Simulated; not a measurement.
A plane-wave DFT run (scalar-relativistic PAW potentials unless the input names others): input and command.

```yaml
crystal:
  lattice:
    - [0.0, 5.25946026, 5.25946026]
    - [5.25946026, 0.0, 5.25946026]
    - [5.25946026, 5.25946026, 0.0]
  atoms:
    - { symbol: Sn, position: [0.0, 0.0, 0.0] }
    - { symbol: Se, position: [0.5, 0.5, 0.5] }
basis:
  ecutwfc: 420
kpoints:
  mp_grid: { grid: [8, 8, 8] }
hamiltonian:
  xc: lda
scf:
  occupations: { method: fixed }
  max_iter: 75
output:
  forces: true
  eigenvalues: true
  stress: true
```

```bash
dft run input.yaml --threads 1 --pin off --max-ram 3072MiB --backend cpu --events-out ev --progress --plain --runs-dir out
```

Abridged log:
```
Basis set: ecut = 420 eV, 5769 PW (Γ)
Bands: 19, of which v1, the nominal top of the filled ones, is band 15 counted from 1 (14 counted from 0)
Symmetry: 48 space group operations
k-points: 29 of 512
SCF iter   1: F=—  HF=-11259.830698 eV  |F-HF|=—  |Δ(HF+E_count)|=         —  Δρ=3.26e-2  dr2=1.66e1  ethr=1.77e-3  ⟨swp⟩=4.1  Hψ=2047  notcnv=0  defer=29
SCF iter   2: F=—  HF=-11262.146947 eV  |F-HF|=—  |Δ(HF+E_count)|=    2.32e0  Δρ=7.86e-2  dr2=9.38e1  ethr=1.77e-3  ⟨swp⟩=3.3  Hψ=1500  notcnv=0  defer=38  recentre
SCF iter   3: F=—  HF=-11257.647244 eV  |F-HF|=—  |Δ(HF+E_count)|=    4.50e0  Δρ=2.47e-2  dr2=1.10e1  ethr=1.77e-3  ⟨swp⟩=3.0  Hψ=1393  notcnv=0  defer=29
SCF iter   4: F=—  HF=-11257.019483 eV  |F-HF|=—  |Δ(HF+E_count)|=   6.28e-1  Δρ=2.15e-2  dr2=8.66e0  ethr=1.77e-3  ⟨swp⟩=1.0  Hψ=783  notcnv=0  defer=29
SCF iter   5: F=—  HF=-11256.406279 eV  |F-HF|=—  |Δ(HF+E_count)|=   6.13e-1  Δρ=1.64e-2  dr2=4.78e0  ethr=1.77e-3  ⟨swp⟩=2.5  Hψ=665  notcnv=0  defer=8
SCF iter   6: F=—  HF=-11256.142343 eV  |F-HF|=—  |Δ(HF+E_count)|=   2.64e-1  Δρ=4.64e-3  dr2=3.97e-1  ethr=1.77e-3  ⟨swp⟩=1.1  Hψ=787  notcnv=0  defer=12
SCF iter   7: F=—  HF=-11256.175790 eV  |F-HF|=—  |Δ(HF+E_count)|=   3.34e-2  Δρ=1.19e-2  dr2=2.29e0  ethr=1.32e-3  ⟨swp⟩=1.6  Hψ=576  notcnv=0  defer=12  recentre
SCF iter   8: F=—  HF=-11256.274086 eV  |F-HF|=—  |Δ(HF+E_count)|=   9.83e-2  Δρ=1.40e-2  dr2=3.07e0  ethr=1.32e-3  ⟨swp⟩=1.0  Hψ=783  notcnv=0  defer=4
   ...
SCF iter  11: F=—  HF=-11256.182090 eV  |F-HF|=—  |Δ(HF+E_count)|=   2.99e-1  Δρ=8.53e-3  dr2=1.22e0  ethr=1.32e-3  ⟨swp⟩=1.3  Hψ=795  notcnv=0  defer=10
SCF iter  12: F=—  HF=-11256.148215 eV  |F-HF|=—  |Δ(HF+E_count)|=   3.39e-2  Δρ=5.10e-3  dr2=4.30e-1  ethr=1.32e-3  ⟨swp⟩=1.0  Hψ=551  notcnv=0
SCF iter  13: F=—  HF=-11256.139052 eV  |F-HF|=—  |Δ(HF+E_count)|=   9.16e-3  Δρ=6.23e-4  dr2=6.40e-3  ethr=1.32e-3  ⟨swp⟩=1.0  Hψ=783  notcnv=0
SCF iter  14: F=—  HF=-11256.138910 eV  |F-HF|=—  |Δ(HF+E_count)|=   1.42e-4  Δρ=1.30e-4  dr2=2.77e-4  ethr=2.13e-5  ⟨swp⟩=1.4  Hψ=570  notcnv=0  defer=29
SCF iter  15: F=—  HF=-11256.138908 eV  |F-HF|=—  |Δ(HF+E_count)|=   1.48e-6  Δρ=1.68e-5  dr2=4.93e-6  ethr=9.24e-7  ⟨swp⟩=1.0  Hψ=551  notcnv=0  defer=20
SCF iter  16: F=—  HF=-11256.138897 eV  |F-HF|=—  |Δ(HF+E_count)|=   1.10e-5  Δρ=2.60e-5  dr2=1.12e-5  ethr=1.64e-8  ⟨swp⟩=1.0  Hψ=551  notcnv=0
SCF iter  17: F=—  HF=-11256.138897 eV  |F-HF|=—  |Δ(HF+E_count)|=   2.06e-7  Δρ=1.25e-5  dr2=2.60e-6  ethr=1.64e-8  ⟨swp⟩=1.0  Hψ=551  notcnv=0
SCF iter  18: F=-11256.138897 eV  HF=-11256.138897 eV  |F-HF|=1.10e-9  |Δ(HF+E_count)|=   6.35e-8  Δρ=4.00e-7  dr2=1.82e-9  ethr=3.33e-10  ⟨swp⟩=6.6  Hψ=2828  notcnv=0
SCF 1 converged in 18 iterations: F = -11256.138897 eV  dr2 = 1.82e-9
SCF converged after 18 iterations
Free energy (F): -11256.138897 eV
Harris-Foulkes:  -11256.138897 eV  (|F-HF|=1.10e-9)
Internal energy: -11256.138897 eV  (E = F + TS)
E sigma→0 (E₀):  -11256.138897 eV
Fermi energy:    -2.681130 eV
--- Forces (eV/Å), atoms counted from 1 ---
  atom   1  Sn     0.00000000     0.00000000     0.00000000
  atom   2  Se     0.00000000     0.00000000     0.00000000
--- Stress (GPa, compression-positive) ---
       -1.507946       0.000000       0.000000
        0.000000      -1.507946       0.000000
        0.000000       0.000000      -1.507946
  P = ⅓ Tr σ = -1.5079 GPa (-15.079 kbar)
```

Task: The run was meant for a cell not far from equilibrium. Find the fault.

Result: The fault is a lattice typed in bohr (lattice vectors times 1.890). Setting it back cures it. The run converged all the same, with an energy at zero smearing 3.6 eV/atom above the reference's, pressure -1.51 GPa, largest force 0.000 eV/Å, gap on the mesh 0.11 eV, so convergence alone doesn't show that an input is right. A reference run of the cell with lattice vectors 0.0000 2.7832 2.7832; 2.7832 0.0000 2.7832; 2.7832 2.7832 0.0000 Å and the atoms in their places converged, and the end of its own relaxation has pressure 15.01 GPa, largest force 0.000 eV/Å, gap on the mesh 0.51 eV (its cell was held, or driven to that pressure on purpose).

The run took 6.8 s on 1 thread of Intel(R) Xeon(R) 6975P-C (Granite Rapids), with other jobs on the host, peak memory 0.54 GiB.